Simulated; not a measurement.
**CaIn: how the energy converges with the cutoff**

CaIn, P1, a = 3.787 Å, b = 3.824 Å, c = 3.793 Å, α, β, γ = 90.2°, 88.3°, 89.1°. The program: PBE, PAW, cutoff varied, Γ-centred 8×8×8 mesh on 2 atoms, Gaussian smearing 0.10 eV; no spin polarisation. Single points at one geometry with displaced atoms, the cutoff alone changed; ΔE is the energy at zero smearing over the run at 600 eV. The runs up to 350 eV lie under the cutoff recommended for these PAW datasets.

| cutoff (eV) | ΔE (meV/atom) |
| --- | --- |
| 200 | 4739.66 |
| 250 | 570.36 |
| 300 | 43.50 |
| 350 | 2.26 |
| 420 | ? |

Task: Assume ΔE falls exponentially with the cutoff, fit y = ln ΔE against x, the cutoff in eV, to the other rows, and predict the missing value.

Result: y = 8.464, 6.346, 3.773, 0.815. Means x = 275.0, y = 4.8495; Σ(Δx)² = 12500, ΣΔxΔy = -638.0; the slope is their ratio. y = 18.89 − 0.05104 x, a factor of ten per 45 eV. At 420 eV this gives ΔE = 0.08 meV/atom. The run gave 0.76, a ratio of 0.11. Between neighbouring rows the decay runs from a factor of ten per 39 eV to one per 148 eV, so one exponential is only a rough guide. The fast fall gives way to a slow tail, so a fit to low cutoffs promises convergence too early.

Time and hardware: 6 of the runs behind this (PBE single point; inputs of 2 atoms) took 4.8 to 20 s of wall time each (median 7.6 s), on 2 threads (processor not recorded). The program was a development build.
